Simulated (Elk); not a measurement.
# Core levels of Nb3Si

```
CELL_PARAMETERS angstrom
4.08387 0.00000 0.00000
0.00000 4.08387 0.00000
0.00000 0.00000 4.08387
ATOMIC_POSITIONS crystal
Nb 0.00000 0.50000 0.50000
Nb 0.50000 0.50000 0.00000
Nb 0.50000 0.00000 0.50000
Si 0.00000 0.00000 0.00000
```

Atoms are numbered in the order listed.

Conventional cell: a = 4.084 Å, b = 4.084 Å, c = 4.084 Å, α = 90.00°, β = 90.00°, γ = 90.00°. Nb (atom 1) is surrounded by 8 Nb at 2.89 Å and 4 Si at 2.89 Å. Si (atom 4) has 12 Nb at 2.89 Å as nearest neighbours.

The cell is the one relaxed in the Materials Project (mp-1004), not relaxed further here; entries there can be hypothetical.

Spin polarisation is left out, and whether a magnetic state lies lower isn't shown here.

Computed with Elk 11.2.3 with local patches, DFT, PBE, all-electron APW+lo, Dirac cores, scalar-relativistic bands.

Numerical set-up: a Γ-centred 7×7×7 k mesh, Fermi–Dirac smearing of 0.0544 eV, R·Kmax = 8 on the mean sphere radius, lmax = 10, no spin polarisation; Elk's stock basis has no local orbital for empty d or f shells, so empty levels can lie too high; no run of a second program bears this one out, and levels, gaps and moments can depend on Elk's basis and start.

Levels are Kohn–Sham eigenvalues in eV below the Fermi level. Cores are solved by the Dirac equation on point nuclei, without Breit or QED terms; the bands are scalar-relativistic. These are initial-state values: measured binding energies are usually larger (except deep s levels of the heaviest atoms), while splittings and shifts carry over better.

Nb1 (sphere radius 2.51 bohr, 39.08 e inside): 1s 18796.1, 2s 2625.4, 2p1/2 2409.0, 2p3/2 2313.2, 3s 434.83, 3p1/2 353.36, 3p3/2 337.84, 3d3/2 194.04, 3d5/2 191.15
Si4 (sphere radius 2.13 bohr, 12.03 e inside): 1s 1780.01, 2s 133.82, 2p1/2 90.29, 2p3/2 89.65

Problem. What are the spin–orbit splittings of the core shells of Si4?

Solution. 2p 0.64 eV.

The Elk run behind this (4 atoms in its input) needed 82 s (wall time) on one thread of Intel Xeon 6975P-C (Granite Rapids). Launch command: `OMP_NUM_THREADS=1 elk`. The host was shared with other jobs, which can slow a run.
